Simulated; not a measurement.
**Choice of functional: ZrRh**

```
CELL_PARAMETERS angstrom
3.28272 0.00000 0.00000
0.00000 3.28272 0.00000
0.00000 0.00000 3.28272
ATOMIC_POSITIONS crystal
Zr 0.50000 0.50000 0.50000
Rh 0.00000 0.00000 0.00000
```

Atom numbers follow the list: Zr1, Rh2.

The cell is the one relaxed in the Materials Project (mp-2808), not relaxed further here; entries there can be hypothetical.

Spin polarisation is left out, and whether a magnetic state lies lower isn't shown here.

One fixed cell is solved with several functionals by LAPW (all electrons), scalar-relativistically. A positive pressure means that the functional wants a larger cell.

Settings: a Γ-centred 12×12×12 k mesh, Fermi–Dirac smearing of 0.05 eV, basis error target 1 meV/atom, no spin polarisation.

```
setting  P (GPa)  lowest level at Γ above −25 eV, from the valence-band top or, without a gap, the Fermi level (eV)
 r²SCAN        ?                                                                                                  ?
    LDA    -8.67                                                                                              -6.99
 PBEsol    -4.61                                                                                              -7.00
    PBE     1.73                                                                                              -6.96
```

(1) What belongs in the row "r²SCAN", column "lowest level at Γ above −25 eV, from the valence-band top or, without a gap, the Fermi level (eV)"?

(2) Fill in "P (GPa)" for the row "r²SCAN".

## Answers

(1) -7.37.

(2) -0.47.

Run times: 4 timed runs behind this (inputs of 2 atoms) took 15 to 20 s of wall time each, on one thread (processor not recorded). The program was a development build.
